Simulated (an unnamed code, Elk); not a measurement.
## BAs: levels along high-symmetry lines

```
CELL_PARAMETERS angstrom
0.00000 2.38850 2.38850
2.38850 0.00000 2.38850
2.38850 2.38850 0.00000
ATOMIC_POSITIONS crystal
B 0.00000 0.00000 0.00000
As 0.75000 0.75000 0.75000
```

Atom numbers follow the list: B1, As2.

The cell is COD entry 9008833, as deposited and not checked against the literature; nothing was relaxed.

The calculation used DFT, PBE, all-electron APW+lo, Dirac cores, scalar-relativistic bands in Elk 11.2.3 with local patches.

Numerical set-up: a Γ-centred 12×12×12 k mesh, Fermi–Dirac smearing of 0.0544 eV, R·Kmax = 8 on the mean sphere radius, lmax = 10, no spin polarisation; the unnamed code's LAPW agrees with Elk's plain run of this crystal within 0.15 eV in the gap (where the two part, Elk's levels and gaps are left out).

Points in fractions of the reciprocal vectors of this cell: Γ (0, 0, 0), X (-0.5, -0.5, 0), U (-0.375, -0.375, 0.25), K (-0.375, 0, 0.375), L (0, 0, 0.5), W (-0.5, -0.25, 0.25). The path joins them by straight lines in the order Γ–X–U–K–Γ–L–W–X; legs that retrace an earlier one aren't tabulated. Energies are in eV from the top of the valence band.

Task: Is there a gap?

Result: 1.19 eV.

Task: List the levels between -20 and 10 eV at the symmetry points.

Result: 
Γ: -15.40, 0.00 (×3), 3.28 (×3), 4.68, 9.62
X: -11.22, -8.52, -4.08 (×2), 1.44, 1.45
U: -11.26, -8.14, -5.94, -3.48, 2.05, 5.56, 9.25, 9.79
K: -11.26, -8.14, -5.94, -3.48, 2.05, 5.56, 9.25, 9.79
L: -12.53, -8.78, -1.82 (×2), 2.69, 4.80 (×2), 8.91
W: -11.06, -8.05, -5.48, -5.19, 5.27, 5.95, 6.83, 7.06

Task: What is the character of the state at the top of the valence band on the path?

Result: As p 27 %, B p 25 %, As d 4 % inside the spheres, with 43 % between them (or in higher l).

Task: What is the character of the state at the bottom of the conduction band on the path?

Result: B s 7 %, As d 7 %, As s 6 % inside the spheres, with 68 % between them (or in higher l).

Wall times with 2 atoms in the input: unnamed code, 37 s, on one thread (processor not recorded). The unnamed code was a development build.
